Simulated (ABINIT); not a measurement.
## MnPd in ABINIT: the effect of functional

Crystal: MnPd.

```xyz
2
Lattice="3.1101 0.0000 0.0000 0.0000 3.1101 0.0000 0.0000 0.0000 3.1101" Properties=species:S:1:pos:R:3 pbc="T T T"
Pd    1.5551    1.5551    1.5551
Mn    0.0000    0.0000    0.0000
```

The cell comes from a database or a generator and needn't be the stable form of this composition.

Alike in all runs:

| Item | Value |
| --- | --- |
| Program | ABINIT 10.8.3 (patched build) |
| Task | band structure |
| Potentials or basis | JTH PAW PBE v2.0 |
| Cutoff | 844 eV |
| k mesh | 7 × 7 × 7 |
| Occupations | fermi-dirac, width 0.05 eV |
| Spin | collinear spin, ferromagnetic start |
| Starting moments | [0.0, 4.0] μB |

**Question.** One run gave: pressure 8.9 GPa; moment 4.47 μB. Which functional did it use?
A. AM05
B. BLYP
C. LDA
D. PBEsol

**Answer.** B.

```csv
functional,pressure (GPa),moment (μB)
LDA,-10.7,4.49
PBEsol,-5.1,4.53
BLYP,8.9,4.47
AM05,-5.3,4.53
```

Caveats: the PAW data sets were made with another functional, which shifts forces and pressure a little.

Wall-clock times with 2 atoms in the input: LDA band structure, 3 min; PBEsol band structure, 3.6 min; AM05 band structure, 3.9 min; BLYP band structure, 4.1 min. They ran on one thread of Arm Neoverse V1. Each time covers all that its run computed. The hosts were shared with other jobs, which can slow a run.
